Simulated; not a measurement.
**Rb2MoS4, one structure, two calculations**

Cell: a measured structure from the Crystallography Open Database (COD), its atoms then relaxed with PBE in this cell.

```cif
data_Rb2MoS4
_symmetry_space_group_name_H-M 'Pnma'
_symmetry_Int_Tables_number 62
_cell_length_a 9.6596
_cell_length_b 7.0354
_cell_length_c 12.4360
_cell_angle_alpha 90.000
_cell_angle_beta 90.000
_cell_angle_gamma 90.000
loop_
_atom_site_label
_atom_site_type_symbol
_atom_site_symmetry_multiplicity
_atom_site_Wyckoff_symbol
_atom_site_fract_x
_atom_site_fract_y
_atom_site_fract_z
Rb1 Rb 4 c 0.4621 0.7500 0.6661
Rb5 Rb 4 c 0.1567 0.7500 0.3939
Mo Mo 4 c 0.7467 0.7500 0.4249
S13 S 4 c 0.5220 0.7500 0.3937
S17 S 4 c 0.7906 0.7500 0.5981
S21 S 8 d 0.8411 0.4981 0.3522
```

One atom of each set is listed.

First run. Level of theory: DFT, PBE, plane waves and PAW, scalar-relativistic, 420 eV cutoff, Γ-centred 3×4×3 k-points, Fermi–Dirac smearing 0.02 eV.

```json
{"site": "Rb1", "V_zz (10²¹ V/m²)": "-2.39", "η": "0.23"}
{"site": "Rb5", "V_zz (10²¹ V/m²)": "-0.61", "η": "0.93"}
{"site": "Mo", "V_zz (10²¹ V/m²)": "1.18", "η": "0.38"}
{"site": "S13", "V_zz (10²¹ V/m²)": "1.36", "η": "0.04"}
{"site": "S17", "V_zz (10²¹ V/m²)": "1.35", "η": "0.31"}
{"site": "S21", "V_zz (10²¹ V/m²)": "0.70", "η": "0.70"}
```

Second run. The same atoms and settings, except that the functional is r2SCAN and the cutoff is 500 eV.

(1) What does the second run give?

## Answers

(1) 

```
site   V_zz     η  change of V_zz
 Rb1  -2.53  0.24           -0.14
 Rb5  -0.76  0.92           -0.15
  Mo   1.21  0.45           +0.03
 S13   1.74  0.00           +0.38
 S17   1.70  0.24           +0.35
 S21   1.06  0.51           +0.36
```

The largest change of V_zz is on S13, from 1.36 to 1.74. In per cent, |V_zz| changes by +6 to +25 on Rb, +2 on Mo, +26 to +52 on S (all sites that start above 0.5). Where |V_zz| stays above 0.1, η moves most on S21, from 0.70 to 0.51.

Without spin–orbit coupling (the program notes it for Mo and Rb) the gradients can shift by some per cent, and by up to a factor of two, as the program warns.

Time and hardware: of two timed runs behind this (inputs of 28 atoms), the shorter needed 5.7 min of wall time and the longer 6 min, on one thread of Arm Neoverse V1. Launch command: `dft run input.yaml --threads 1 --pin off --max-ram 3072MiB --backend cpu --events-out ev --progress --plain --runs-dir out`. The hosts were shared, so the times are rough. The program was a development build.
